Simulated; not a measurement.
SnSb: stiffness from a series of strains

```xyz
2
Lattice="0.0000 3.0650 3.0650 3.0650 0.0000 3.0650 3.0650 3.0650 0.0000" Properties=species:S:1:pos:R:3 pbc="T T T"
Sn    0.0000    0.0000    0.0000
Sb    3.0650    3.0650    3.0650
```

Atom numbers follow the list: Sn1, Sb2.

The cell is COD entry 9008724, as deposited and not checked against the literature; nothing was relaxed.

No spin–orbit coupling, which matters for the heavy atoms here.

Computed with DFT, LDA, all-electron LAPW, scalar-relativistic.

The runs use a Γ-centred 9×9×9 k mesh, Fermi–Dirac smearing of 0.03 eV, basis error target 1 meV/atom, no spin polarisation.

The strain is applied along the Cartesian axes of the cell as listed (the other components stay zero). Fractional coordinates are held (clamped ions).

σ is the change of stress from the unstrained cell, whose pressure is -2.45 GPa (positive in compression); in σ tension is positive, so slopes are stress–strain coefficients at that pressure. In a metal the k mesh adds noise.

Only quantities that a quadratic follows smoothly over the whole series are listed; rougher ones are left out.

```csv
εzz,σzz (GPa),σxx (GPa)
-0.0200,-2.15,-0.59
0.0000,0.00,0.00
0.0100,0.91,0.27
0.0200,1.79,0.45
```

(1) Fit the series and read off the stiffness at zero strain.

(2) One run, at εzz = -0.0100, is withheld. Predict its row.

## Answers

(1) Least-squares fits y = p0 + p1 x + p2 x² to the rows give σzz (GPa): p1 = 98.3, p2 = -420; σxx (GPa): p1 = 26.2, p2 = -200. So C11 = 98 GPa and C12 = 26 GPa, which gives B = (C11 + 2 C12)/3 = 50 GPa.

(2) The fits give -1.04, -0.27; the run gave -1.05, -0.27.

Cost: 5 timed runs behind this (inputs of 2 atoms) took 14 to 27 s of wall time each (median 26 s), on one thread of Arm Neoverse V2 or Intel Xeon Platinum 8488C (Sapphire Rapids). Launch command: `dft run input.yaml --threads 1 --pin off --max-ram 3072MiB --backend cpu --events-out ev --progress --plain --runs-dir out`. The hosts were shared, so the times are rough. The program was a development build.
